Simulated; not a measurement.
# CoTe2 (Mattagamite): which order of the moments lies lowest

Aim: on the cell as deposited in COD of CoTe2 (Mattagamite), held fixed, start PBE from several patterns of moments and compare where they end.

Computed with an electronic-structure code (DFT, PBE, plane waves, PAW, unless a step's input says otherwise).

## 1. The starting structure

It takes space group Pnnm (No. 58, orthorhombic). Conventional cell: a = 5.301 Å, b = 6.298 Å, c = 3.882 Å, α = 90.00°, β = 90.00°, γ = 90.00°. Co (site symmetry 2/m) has 6 Te at 2.55 to 2.60 Å as nearest neighbours. Te (site symmetry m) has 3 Co at 2.55 to 2.60 Å and 1 Te at 2.92 Å as nearest neighbours.

Structure file:

```cif
data_structure
_symmetry_space_group_name_H-M 'Pnnm'
_symmetry_Int_Tables_number 58
_cell_length_a 5.3010
_cell_length_b 6.2980
_cell_length_c 3.8820
_cell_angle_alpha 90.000
_cell_angle_beta 90.000
_cell_angle_gamma 90.000
_cell_volume 129.60
loop_
_atom_site_label
_atom_site_type_symbol
_atom_site_symmetry_multiplicity
_atom_site_Wyckoff_symbol
_atom_site_fract_x
_atom_site_fract_y
_atom_site_fract_z
_atom_site_occupancy
Co1 Co 2 a 0.00000 0.00000 0.00000 1
Te1 Te 4 g 0.22000 0.36000 0.00000 1
```

## 2. Start: parallel

File input.yaml:

```yaml
crystal:
  lattice:
    - [5.301, 0.0, 0.0]
    - [0.0, 6.298, 0.0]
    - [0.0, 0.0, 3.882]
  atoms:
    - { symbol: Co, position: [0.0, 0.0, 0.0], spin: 3.0 }
    - { symbol: Co, position: [0.5, 0.5, 0.5], spin: 3.0 }
    - { symbol: Te, position: [0.22, 0.36, 0.0] }
    - { symbol: Te, position: [0.28, 0.86, 0.5] }
    - { symbol: Te, position: [0.78, 0.64, 0.0] }
    - { symbol: Te, position: [0.72, 0.14, 0.5] }
  symmetry: { tolerance: 0.0003 }
hamiltonian:
  xc: pbe
  pseudopotentials: { kind: paw }
basis:
  ecutwfc: 420
magnetization:
  spin_polarized: true
scf:
  occupations: { method: fermi_dirac, width: 0.05 }
kpoints:
  mp_grid: { grid: [5, 5, 7], shift: [0, 0, 0] }
output:
  forces: true
  stress: true
  eigenvalues: true
```

Run with:

```console
dft run input.yaml --threads 2 --pin off --max-ram 5120MiB --backend cpu --events-out ev --progress --plain --runs-dir out
```

Standard output, shortened:

```text
[...]
Pseudopotentials: kind: paw
Pseudopotential: Co, paw, valence charge 17, recommended cutoff 420 eV (normal), Co.paw
Pseudopotential: Te, paw, valence charge 16, recommended cutoff 420 eV (normal), Te.paw
Functional definition: PBE
[...]
Crystal: 6 atoms, lattice volume = 129.603 Å³
Basis set: ecut = 420 eV, 2557 PW (Γ), exchange–correlation on 72×90×54 points (8 copies of the dense FFT grid, shifted against one another)
Bands: 63, of which v1, the nominal top of the filled ones, is band 49 counted from 1 (48 counted from 0)
Symmetry: 8 space group operations
Space group: Pnnm (ITA 58), of the structure as read, at distance tolerance 1.5e-3 Å
Magnetic group: BNS 58.393 (UNI 491), of the structure as read, at distance tolerance 1.5e-3 Å
k-points: 36 of 175
[...]
Starting moments: Σ|m| = 6 μB on 2 of 6 sites
[...]
SCF iter   1: F=—  HF=-38170.605236 eV  |F-HF|=—  |Δ(HF+E_count)|=         —  Δρ=1.16e-1 (↑9.15e-2 ↓1.16e-1)  dr2=3.54e0  dr2_m=1.24e1  M=1.898 μB ∫|m|=2.390 μB  β_m=0.30  ethr=3.10e-3  ⟨swp⟩=7.3  Hψ=18168  notcnv=0  defer=35
[...]
spin=Collinear: Kerker preconditioning applied to the charge; magnetization (m = ρ↑ − ρ↓) channel mixes plain (no charge-response kernel on spin).
[...]
SCF iter  15: F=-38173.125850 eV  HF=-38173.125850 eV  |F-HF|=1.06e-8  |Δ(HF+E_count)|=   2.68e-9  Δρ=2.73e-6 (↑1.07e-6 ↓2.73e-6)  dr2=1.49e-8  dr2_m=9.56e-10  M=0.855 μB ∫|m|=0.982 μB  ethr=5.37e-11  ⟨swp⟩=10.1  Hψ=21338  notcnv=0
[...]
SCF converged after 15 iterations
Magnetization: 0.8553 μB (49.4276 up, 48.5724 down)
Absolute magnetization: 0.9817 μB (∫|ρ↑−ρ↓|, with the PAW one-centre terms)
Spin contamination: 0.0219 ħ² per cell (⟨S²⟩ above its minimum at these occupations)
Per-site moments (μB) at R_I (Å): [(0.41669546856506207, 1.0517235520002688), (0.4166954685650622, 1.0517235520002686), (0.004543584678187681, 1.051723552000269), (0.004543584678187505, 1.0517235520002686), (0.004543584678187607, 1.0517235520002688), (0.004543584678187332, 1.051723552000269)]
Free energy (F): -38173.125850 eV
[...]
E sigma→0 (E₀):  -38173.105934 eV
Entropy (-TS):   -0.039832 eV (-6.639 meV/atom)
Fermi energy:    13.617731 eV
[...]
--- Forces (eV/Å), atoms counted from 1 ---
  atom   1  Co     0.00000000    -0.00000000     0.00000000
  atom   2  Co     0.00000000     0.00000000     0.00000000
  atom   3  Te     0.36119347     0.07962832     0.00000000
  atom   4  Te    -0.36119347     0.07962832     0.00000000
  atom   5  Te    -0.36119347    -0.07962832     0.00000000
  atom   6  Te     0.36119347    -0.07962832     0.00000000
[...]
--- Stress (GPa, compression-positive) ---
        2.050276      -0.000000      -0.000000
       -0.000000       1.535146      -0.000000
       -0.000000      -0.000000       1.698232
  P = ⅓ Tr σ = 1.7612 GPa (17.612 kbar)
--- Band table (eV; the first three rows and the last of 72) ---
[...]
```

It took 15 s on 2 threads of Intel Xeon 6975P-C (Granite Rapids), shared host; peak memory 0.76 GiB.

## 3. Start: signs +−

input.yaml: that of step 2 with these lines changed.

```diff
@@ -7,3 +7,3 @@
     - { symbol: Co, position: [0.0, 0.0, 0.0], spin: 3.0 }
-    - { symbol: Co, position: [0.5, 0.5, 0.5], spin: 3.0 }
+    - { symbol: Co, position: [0.5, 0.5, 0.5], spin: -3.0 }
     - { symbol: Te, position: [0.22, 0.36, 0.0] }
```

Run with:

```console
dft run input.yaml --threads 2 --pin off --max-ram 5120MiB --backend cpu --events-out ev --progress --plain --runs-dir out
```

Standard output, shortened:

```text
[...]
Pseudopotentials: kind: paw
Pseudopotential: Co, paw, valence charge 17, recommended cutoff 420 eV (normal), Co.paw
Pseudopotential: Te, paw, valence charge 16, recommended cutoff 420 eV (normal), Te.paw
Functional definition: PBE
[...]
Crystal: 6 atoms, lattice volume = 129.603 Å³
Basis set: ecut = 420 eV, 2557 PW (Γ), exchange–correlation on 72×90×54 points (8 copies of the dense FFT grid, shifted against one another)
Bands: 63, of which v1, the nominal top of the filled ones, is band 49 counted from 1 (48 counted from 0)
Symmetry: 4 space group operations
Space group: P2/m (ITA 10), of the structure as read, at distance tolerance 1.5e-3 Å
Magnetic group: BNS 58.397 (UNI 495), of the structure as read, at distance tolerance 1.5e-3 Å
k-points: 52 of 175
[...]
Starting moments: Σ|m| = 6 μB on 2 of 6 sites
Starting magnetic order: altermagnet, d-wave, planar spin-momentum locking; spin-degenerate planes through Γ normal to [0 1 0], [1 0 0] of the run's lattice
[...]
WARN: the starting moments were not kept: 1 of 2 ended reversed and 1 kept their direction, counting a site from 0.1 of the cell's largest site moment. The largest reversed, site 1 (counted from 0, in the order of the report's site_moments_mub), started with -3.0 μB and closes at +4.2e-1 [...]
Spin contamination: 0.0219 ħ² per cell (⟨S²⟩ above its minimum at these occupations)
Per-site moments (μB) at R_I (Å): [(0.41672775008013585, 1.0517235520002688), (0.4167120056862055, 1.0517235520002686), (0.0045442135276186416, 1.051723552000269), (0.004544088839930394, 1.0517235520002686), (0.004544213527618717, 1.0517235520002688), (0.00454408883993, 1.051723552000269)]
Free energy (F): -38173.125850 eV
[...]
E sigma→0 (E₀):  -38173.105934 eV
Entropy (-TS):   -0.039831 eV (-6.639 meV/atom)
Fermi energy:    13.617717 eV
[...]
--- Forces (eV/Å), atoms counted from 1 ---
  atom   1  Co     0.00000000     0.00000000     0.00000000
  atom   2  Co     0.00000000     0.00000000     0.00000000
  atom   3  Te     0.36118410     0.07963733     0.00000000
  atom   4  Te    -0.36117815     0.07963345     0.00000000
  atom   5  Te    -0.36118410    -0.07963733     0.00000000
  atom   6  Te     0.36117815    -0.07963345     0.00000000
[...]
--- Stress (GPa, compression-positive) ---
        2.050244       0.000009      -0.000000
        0.000008       1.535126      -0.000000
       -0.000000      -0.000000       1.698300
  P = ⅓ Tr σ = 1.7612 GPa (17.612 kbar)
--- Band table (eV; the first three rows and the last of 104) ---
[...]
```

Run time: 3.8 min. Hardware: 2 threads of Intel Xeon 6975P-C (Granite Rapids), shared host; peak memory 2.3 GiB.

## 4. Start: no spin

input.yaml: that of step 3 with these lines changed.

```diff
@@ -6,4 +6,4 @@
   atoms:
-    - { symbol: Co, position: [0.0, 0.0, 0.0], spin: 3.0 }
-    - { symbol: Co, position: [0.5, 0.5, 0.5], spin: -3.0 }
+    - { symbol: Co, position: [0.0, 0.0, 0.0] }
+    - { symbol: Co, position: [0.5, 0.5, 0.5] }
     - { symbol: Te, position: [0.22, 0.36, 0.0] }
@@ -19,3 +19,3 @@
 magnetization:
-  spin_polarized: true
+  spin_polarized: false
 scf:
```

Run with:

```console
dft run input.yaml --threads 2 --pin off --max-ram 5120MiB --backend cpu --events-out ev --progress --plain --runs-dir out
```

Standard output, shortened:

```text
[...]
Pseudopotentials: kind: paw
Pseudopotential: Co, paw, valence charge 17, recommended cutoff 420 eV (normal), Co.paw
Pseudopotential: Te, paw, valence charge 16, recommended cutoff 420 eV (normal), Te.paw
Functional definition: PBE
[...]
Crystal: 6 atoms, lattice volume = 129.603 Å³
Basis set: ecut = 420 eV, 2557 PW (Γ), exchange–correlation on 72×90×54 points (8 copies of the dense FFT grid, shifted against one another)
Bands: 59, of which v1, the nominal top of the filled ones, is band 49 counted from 1 (48 counted from 0)
Symmetry: 8 space group operations
Space group: Pnnm (ITA 58), of the structure as read, at distance tolerance 1.5e-3 Å
k-points: 36 of 175
[...]
SCF iter   1: F=—  HF=-38173.127568 eV  |F-HF|=—  |Δ(HF+E_count)|=         —  Δρ=7.49e-3  dr2=2.90e-2  ethr=1.77e-3  ⟨swp⟩=6.9  Hψ=8052  notcnv=0  defer=21
[...]
SCF iter   8: F=-38173.122669 eV  HF=-38173.122669 eV  |F-HF|=8.55e-9  |Δ(HF+E_count)|=   2.92e-8  Δρ=4.23e-6  dr2=2.73e-8  ethr=1.02e-10  ⟨swp⟩=4.4  Hψ=6907  notcnv=0
[...]
SCF converged after 8 iterations
Free energy (F): -38173.122669 eV
[...]
E sigma→0 (E₀):  -38173.101237 eV
Entropy (-TS):   -0.042864 eV (-7.144 meV/atom)
Fermi energy:    13.593672 eV
[...]
--- Forces (eV/Å), atoms counted from 1 ---
  atom   1  Co     0.00000000    -0.00000000     0.00000000
  atom   2  Co     0.00000000     0.00000000     0.00000000
  atom   3  Te     0.38969682     0.06723542     0.00000000
  atom   4  Te    -0.38969682     0.06723542     0.00000000
  atom   5  Te    -0.38969682    -0.06723542     0.00000000
  atom   6  Te     0.38969682    -0.06723542     0.00000000
[...]
--- Stress (GPa, compression-positive) ---
        1.931424      -0.000000      -0.000000
       -0.000000       1.275074      -0.000000
       -0.000000      -0.000000       1.481126
  P = ⅓ Tr σ = 1.5625 GPa (15.625 kbar)
--- Band table (eV; the first three rows and the last of 36) ---
[...]
```

Run time: 5 s. Hardware: 2 threads of Intel Xeon 6975P-C (Granite Rapids), shared host; peak memory 0.59 GiB.

## 5. Results

Signs and moments follow the atoms Co1, Co2; moments are those inside the atoms' spheres.

| start | moments at the end (μB) | net moment (μB/cell) | above the lowest (meV/atom) | gap on the mesh (eV) | pressure (GPa) |
| --- | --- | --- | --- | --- | --- |
| parallel | +0.42, +0.42 | 0.86 | 0.0 | 0.00 | 1.8 |
| signs +− | +0.42, +0.42 | 0.86 | 0.0 | 0.00 | 1.8 |
| no spin | none | 0.00 | 0.8 | 0.00 | 1.6 |

What this shows: The lowest end, reached from «signs +−» and «parallel», has moments +0.42, +0.42 μB. Letting moments form gains 1 meV/atom against the run without spin. Moments flip against the start in «signs +−». Only collinear patterns that fit this cell were tried.
